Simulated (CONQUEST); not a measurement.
# C (Fd-3m) in CONQUEST: further runs

One crystal, C, is run at these levels: PBE, PBEsol; tasks: band structure, equation of state.

Everything below comes from runs of CONQUEST 1.3. Logs are shortened: lines on timing, memory, paths and dates and some standing lists are left out, and cuts for length are marked.

**What was measured.**

“Equation of state of cubic boron nitride at high pressures and temperatures”, 2007, arxiv:cond-mat/0702656 quotes, for a bulk crystal of C: bulk modulus 442 ± 5 GPa.

How close the calculation comes is told below.

## 1. Starting point

It takes space group Fd-3m (No. 227, cubic). The conventional cell has a = 3.567 Å, b = 3.567 Å, c = 3.567 Å, α = 90.00°, β = 90.00°, γ = 90.00°. Around C (site symmetry -43m) lie 4 C at 1.54 Å.

This isn't the form of C at room conditions, which is graphite.

## 2. Band structure, PBE, collinear spin, antiferromagnetic start

The input, Conquest_input:

```
IO.Title C
IO.Coordinates coords.dat
IO.FractionalAtomicCoords F
IO.Iprint 2
IO.Iprint_init 1
General.NumberOfSpecies 2
General.PseudopotentialType hamann
General.DistanceUnits A
AtomMove.TypeOfRun static
AtomMove.FullStress T
Grid.GridCutoff 100
DM.SolutionMethod diagon
Diag.MPMesh F
Diag.kT 0.00183747
minE.SCTolerance 1e-6
SC.MaxIters 100
Spin.SpinPolarised T
Spin.FixSpin F
SC.LinearMixingFactor 0.3
SC.MaxPulay 8
minE.SelfConsistent F
General.LoadRho T
Diag.KspaceLines T
Diag.NumKptLines 9
Diag.NumKpts 8
IO.writeDOS T
%block ChemicalSpeciesLabel
1 12.010 C_1
2 12.010 C_2
%endblock
%block C_1
Atom.SpinNeUp 2.2500
Atom.SpinNeDn 1.7500
%endblock
%block C_2
Atom.SpinNeUp 1.7500
Atom.SpinNeDn 2.2500
%endblock
%block Diag.KpointLines
0.000000 0.000000 0.000000
0.000000 0.500000 0.000000
0.000000 0.500000 0.000000
0.500000 0.500000 0.000000
0.500000 0.500000 0.000000
0.000000 0.000000 0.000000
0.000000 0.000000 0.000000
0.000000 0.000000 0.500000
0.000000 0.000000 0.500000
0.000000 0.500000 0.500000
0.000000 0.500000 0.500000
0.500000 0.500000 0.500000
0.500000 0.500000 0.500000
0.000000 0.000000 0.500000
0.000000 0.500000 0.000000
0.000000 0.500000 0.500000
0.500000 0.500000 0.000000
0.500000 0.500000 0.500000
%endblock
```

The input, coords.dat:

```
    2.5220660410     0.0000000000     0.0000000000
    0.0000000000     2.5220660410     0.0000000000
    0.0000000000     0.0000000000     3.5667400000
4
  0.0000000000   1.2610330205   0.8916850000 1 T T T
  1.2610330205   0.0000000000   2.6750550000 2 T T T
  0.0000000000   0.0000000000   1.7833700000 1 T T T
  1.2610330205   1.2610330205   0.0000000000 2 T T T
```

The input, Conquest_input (of the self-consistent run):

```
IO.Title C
IO.Coordinates coords.dat
IO.FractionalAtomicCoords F
IO.Iprint 2
IO.Iprint_init 1
General.NumberOfSpecies 2
General.PseudopotentialType hamann
General.DistanceUnits A
AtomMove.TypeOfRun static
AtomMove.FullStress T
Grid.GridCutoff 100
DM.SolutionMethod diagon
Diag.MPMesh T
Diag.GammaCentred T
Diag.MPMeshX 5
Diag.MPMeshY 5
Diag.MPMeshZ 4
Diag.kT 0.00183747
minE.SCTolerance 1e-6
SC.MaxIters 100
IO.AtomChargeOutput T
Spin.SpinPolarised T
Spin.FixSpin F
SC.LinearMixingFactor 0.3
SC.MaxPulay 8
IO.DumpChargeDensity T
%block ChemicalSpeciesLabel
1 12.010 C_1
2 12.010 C_2
%endblock
%block C_1
Atom.SpinNeUp 2.2500
Atom.SpinNeDn 1.7500
%endblock
%block C_2
Atom.SpinNeUp 1.7500
Atom.SpinNeDn 2.2500
%endblock
```

Potentials or basis: PseudoDojo NC PBE, DZP, grid cutoff 100 Ha.

Run with:

```console
> Conquest   # self-consistent run
> Conquest   # the run along the path, in the same folder
```

The program printed:

```text
Simulation cell dimensions:     2.5221 A  x     2.5221 A  x     3.5667 A

      Atomic coordinates (A )
         Atom         X         Y         Z  Species
            1    0.0000    2.3830    1.6850        1
            2    2.3830    0.0000    5.0551        2
            3    0.0000    0.0000    3.3701        1
            4    2.3830    2.3830    0.0000        2
    Using
        This calculation includes non-local pseudopotentials,
         with a maximum core radius of      6.24713685

    Job title: C
    Job to be run: static calculation

    Ground state search:
      Support functions represented with PAO basis
      1:1 PAO to SF mapping
      Spin-polarised electrons; population difference free
      Solving for the K matrix using diagonalisation
      Using Fermi-Dirac smearing

    Integration grid size:     24 x   24 x   32

    Integration grid spacing:  0.105 A  x 0.105 A  x 0.111 A

    Number of species:  2
    --------------------------------------------------------
    |   #  mass (au)  Charge (e)  SF Rad (A )  NSF  Label  |
    --------------------------------------------------------
    |   1     12.010       4.000        3.455   13  C_1    |
    |   2     12.010       4.000        3.455   13  C_2    |
    --------------------------------------------------------

    The functional used will be GGA PBE96

           radial cut-off to be used is taken to be max PAO cut-off radius for this species:    6.247137

           greatest ang. mom. for making density from PAOs:  2

           radial cut-off to be used is taken to be max PAO cut-off radius for this species:    6.247137

           greatest ang. mom. for making density from PAOs:  2
    Minimum blocs/proc is      288. Maximum blocs/proc is      288
    set_atom_dens: In set_atomic_density, electrons (spin=1):       8.000000000000
    set_atom_dens: In set_atomic_density, electrons (spin=2):       8.000000000000
 matrix_size & matrix_size_padH =           52          52

    Screened ion int: energy:     -14.956057257701 Ha

          Harris-Foulkes Energy            :       -24.004389103331285 Ha
          (TS=0 as O(N) or entropic contribution is negligible)
          DFT Total Energy                 :       -23.908692355697625 Ha
          Total number of electrons        :        15.999996662309195
          Number of electrons spin up      :         7.999998331154599
          Number of electrons spin down    :         7.999998331154597
          Spin polarisation (NeUP - NeDN)  :         0.000000000000002
      | Number of electrons (u/d)=         7.999998        7.999998
      |* band energy as 2Tr[K.H] =        -9.280213577506789 Ha
      |  screened ion-ion energy =       -14.956057257701191 Ha
      |  Ha correction           =        -0.627711262428001 Ha
      |  XC correction           =         0.859592994304698 Ha
      |* Harris-Foulkes energy   =       -24.004389103331285 Ha
      |* DFT total energy        =       -23.908692355697625 Ha
      |  estimated accuracy      =        -0.095696747633660 Ha
    get_E_and_F: Change in energy during last step of electronic optimisation:  0.00000E+00

    BIBLIOGRAPHY: Please consider citing the following references in the conquest.bib file

    CONQUEST:         Bowler2002pt, Miyazaki2004, Nakata2020
    Basis:            Bowler2019
    DM:               Bowler:2006xr
    Pseudopotentials: Hamann2013, Bowler2019
    XC functional:    Perdew1996
```

It took 7.9 s on 1 thread of Intel Xeon 6975P-C (Granite Rapids), shared host; peak memory 0.31 GiB.

These settings aren't checked as converged: the numbers below hold their error.

What came out:

| Property | Result |
| --- | --- |
| Band gap along the path | 4.27 eV |
| Net moment | 0.00 μB per cell |

Caveat: the k mesh is coarse (spacing up to 0.50 Å⁻¹), so the values aren't converged; the log labels positions in bohr as Å; the box holds several primitive cells, so bands are folded and the points are those of the box's own zone; the basis of atomic orbitals isn't converged, which shifts pressures, moduli and gaps.

## 3. Equation of state, PBEsol, 5.33 Å³/atom (volume scaled by 0.94)

The input, Conquest_input:

```
IO.Title C
IO.Coordinates coords.dat
IO.FractionalAtomicCoords T
IO.Iprint 2
IO.Iprint_init 1
General.NumberOfSpecies 1
General.PseudopotentialType hamann
AtomMove.TypeOfRun static
AtomMove.FullStress T
Grid.PointsAlongX 24
Grid.PointsAlongY 24
Grid.PointsAlongZ 36
DM.SolutionMethod diagon
Diag.MPMesh T
Diag.GammaCentred T
Diag.MPMeshX 9
Diag.MPMeshY 9
Diag.MPMeshZ 6
Diag.kT 0.00183747
minE.SCTolerance 1e-6
SC.MaxIters 100
IO.AtomChargeOutput T
%block ChemicalSpeciesLabel
1 12.010 C
%endblock
```

The input, coords.dat:

```
    4.6687211923     0.0000000000     0.0000000000
    0.0000000000     4.6687211923     0.0000000000
    0.0000000000     0.0000000000     6.6025688284
4
  0.0000000000   0.5000000000   0.2500000000 1 T T T
  0.5000000000   0.0000000000   0.7500000000 1 T T T
  0.0000000000   0.0000000000   0.5000000000 1 T T T
  0.5000000000   0.5000000000   0.0000000000 1 T T T
```

Potentials or basis: PseudoDojo NC PBEsol, DZP, grid of 24 × 24 × 36 points.

Run with:

```console
> Conquest
```

Run time: 74 s. Hardware: 1 thread of AMD EPYC 9R45 (Zen 5), shared host; peak memory 0.43 GiB.

Results (log left out):

* Free energy: -652.8503 eV
* Pressure: 34.1 GPa
* Band gap on the k mesh: 4.34 eV

Caveat: an odd mesh through Γ misses points on the zone boundary, where band edges often lie; the basis of atomic orbitals isn't converged, which shifts pressures, moduli and gaps; the run breaks the cell's symmetry a little.

## 4. Equation of state, PBEsol, 5.44 Å³/atom (volume scaled by 0.96)

Conquest_input is that of step 3.

The input, coords.dat:

```
    4.7016005938     0.0000000000     0.0000000000
    0.0000000000     4.7016005938     0.0000000000
    0.0000000000     0.0000000000     6.6490673240
4
  0.0000000000   0.5000000000   0.2500000000 1 T T T
  0.5000000000   0.0000000000   0.7500000000 1 T T T
  0.0000000000   0.0000000000   0.5000000000 1 T T T
  0.5000000000   0.5000000000   0.0000000000 1 T T T
```

Run with:

```console
> Conquest
```

Wall time 65 s (1 thread of AMD EPYC 9R45 (Zen 5), shared host); peak memory 0.4 GiB.

It converged, with:

```
Free energy            : -652.9291 eV
Pressure               : 22.0 GPa
Band gap on the k mesh : 4.28 eV
```

Caveat: an odd mesh through Γ misses points on the zone boundary, where band edges often lie; the basis of atomic orbitals isn't converged, which shifts pressures, moduli and gaps; the run breaks the cell's symmetry a little.

## 5. Equation of state, PBEsol, 5.56 Å³/atom (volume scaled by 0.98)

Conquest_input is that of step 4.

The input, coords.dat:

```
    4.7340264503     0.0000000000     0.0000000000
    0.0000000000     4.7340264503     0.0000000000
    0.0000000000     0.0000000000     6.6949244098
4
  0.0000000000   0.5000000000   0.2500000000 1 T T T
  0.5000000000   0.0000000000   0.7500000000 1 T T T
  0.0000000000   0.0000000000   0.5000000000 1 T T T
  0.5000000000   0.5000000000   0.0000000000 1 T T T
```

Run with:

```console
> Conquest
```

It took 73 s on 1 thread of AMD EPYC 9R45 (Zen 5), shared host; peak memory 0.4 GiB.

Results (log left out):

| Property | Result |
| --- | --- |
| Free energy | -652.9762 eV |
| Pressure | 11.7 GPa |
| Band gap on the k mesh | 4.22 eV |

Caveat: an odd mesh through Γ misses points on the zone boundary, where band edges often lie; the basis of atomic orbitals isn't converged, which shifts pressures, moduli and gaps; the run breaks the cell's symmetry a little.

## 6. Equation of state, PBEsol, 5.67 Å³/atom

Conquest_input is that of step 5.

The input, coords.dat:

```
    4.7660140857     0.0000000000     0.0000000000
    0.0000000000     4.7660140857     0.0000000000
    0.0000000000     0.0000000000     6.7401617577
4
  0.0000000000   0.5000000000   0.2500000000 1 T T T
  0.5000000000   0.0000000000   0.7500000000 1 T T T
  0.0000000000   0.0000000000   0.5000000000 1 T T T
  0.5000000000   0.5000000000   0.0000000000 1 T T T
```

Potentials or basis: PseudoDojo NC PBEsol, DZP, grid of 24 × 24 × 36 points.

Run with:

```console
> Conquest
```

Wall time 74 s (1 thread of AMD EPYC 9R45 (Zen 5), shared host); peak memory 0.4 GiB.

It converged, with:

- Free energy: -652.9962 eV
- Pressure: 2.6 GPa
- Band gap on the k mesh: 4.17 eV

Caveat: an odd mesh through Γ misses points on the zone boundary, where band edges often lie; the basis of atomic orbitals isn't converged, which shifts pressures, moduli and gaps; the run breaks the cell's symmetry a little.

## 7. Equation of state, PBEsol, 5.79 Å³/atom (volume scaled by 1.02)

Conquest_input is that of step 6.

The input, coords.dat:

```
    4.7975780128     0.0000000000     0.0000000000
    0.0000000000     4.7975780128     0.0000000000
    0.0000000000     0.0000000000     6.7847998915
4
  0.0000000000   0.5000000000   0.2500000000 1 T T T
  0.5000000000   0.0000000000   0.7500000000 1 T T T
  0.0000000000   0.0000000000   0.5000000000 1 T T T
  0.5000000000   0.5000000000   0.0000000000 1 T T T
```

Run with:

```console
> Conquest
```

Wall time 75 s (1 thread of AMD EPYC 9R45 (Zen 5), shared host); peak memory 0.4 GiB.

It converged, with:

| Quantity | Value |
| --- | --- |
| Free energy | -652.9902 eV |
| Pressure | -6.6 GPa |
| Band gap on the k mesh | 4.12 eV |

Caveat: an odd mesh through Γ misses points on the zone boundary, where band edges often lie; the basis of atomic orbitals isn't converged, which shifts pressures, moduli and gaps; the run breaks the cell's symmetry a little.

## 8. Equation of state, PBEsol, 5.90 Å³/atom (volume scaled by 1.04)

Conquest_input is that of step 7.

The input, coords.dat:

```
    4.8287319897     0.0000000000     0.0000000000
    0.0000000000     4.8287319897     0.0000000000
    0.0000000000     0.0000000000     6.8288582682
4
  0.0000000000   0.5000000000   0.2500000000 1 T T T
  0.5000000000   0.0000000000   0.7500000000 1 T T T
  0.0000000000   0.0000000000   0.5000000000 1 T T T
  0.5000000000   0.5000000000   0.0000000000 1 T T T
```

Run with:

```console
> Conquest
```

Wall time 74 s (1 thread of AMD EPYC 9R45 (Zen 5), shared host); peak memory 0.4 GiB.

The run converged. Its results:

- Free energy: -652.9604 eV
- Pressure: -14.5 GPa
- Band gap on the k mesh: 4.07 eV

Caveat: an odd mesh through Γ misses points on the zone boundary, where band edges often lie; the basis of atomic orbitals isn't converged, which shifts pressures, moduli and gaps; the run breaks the cell's symmetry a little.

## 9. Equation of state, PBEsol, 6.01 Å³/atom (volume scaled by 1.06)

Conquest_input is that of step 8.

The input, coords.dat:

```
    4.8594890736     0.0000000000     0.0000000000
    0.0000000000     4.8594890736     0.0000000000
    0.0000000000     0.0000000000     6.8723553533
4
  0.0000000000   0.5000000000   0.2500000000 1 T T T
  0.5000000000   0.0000000000   0.7500000000 1 T T T
  0.0000000000   0.0000000000   0.5000000000 1 T T T
  0.5000000000   0.5000000000   0.0000000000 1 T T T
```

Potentials or basis: PseudoDojo NC PBEsol, DZP, grid of 24 × 24 × 36 points.

Run with:

```console
> Conquest
```

It took 64 s on 1 thread of AMD EPYC 9R45 (Zen 5), shared host; peak memory 0.37 GiB.

It converged, with:

```yaml
Free_energy: -652.9093 eV
Pressure: -21.3 GPa
Band_gap_on_the_k_mesh: 4.02 eV
```

Caveat: an odd mesh through Γ misses points on the zone boundary, where band edges often lie; the basis of atomic orbitals isn't converged, which shifts pressures, moduli and gaps; the run breaks the cell's symmetry a little.

## 10. Equation of state, PBEsol

Potentials or basis: PseudoDojo NC PBEsol, DZP, grid of 24 × 24 × 36 points.

No new run: the results of the series are fitted here.

What came out:

* Equilibrium volume: 5.70 Å³/atom
* Bulk modulus: 446 GPa
* Pressure derivative of the bulk modulus: 3.4

Energy against volume, from the lowest point:
```
volume (Å³/atom)  energy (meV/atom)
           5.332              36.47
           5.445              16.79
           5.558               5.00
           5.672               0.00
           5.785               1.51
           5.899               8.96
           6.012              21.73
```

Caveat: the DZP basis gives volumes some 2 % larger than converged bases do, and moduli off by several per cent; the basis of atomic orbitals isn't converged, which shifts pressures, moduli and gaps.

## 11. Comparison with measurements

Step 10. Measured bulk modulus of C: 442 GPa (quoted in “Equation of state of cubic boron nitride at high pressures and temperatures”, 2007, arxiv:cond-mat/0702656). This calculation gives 446 GPa (+0.9 %). 3 values of this kind are on record (442 to 444.8 GPa); this one was drawn at random among those near their median, those with a stated uncertainty first. The fit is for a static lattice scaled at fixed shape and fixed fractional positions.
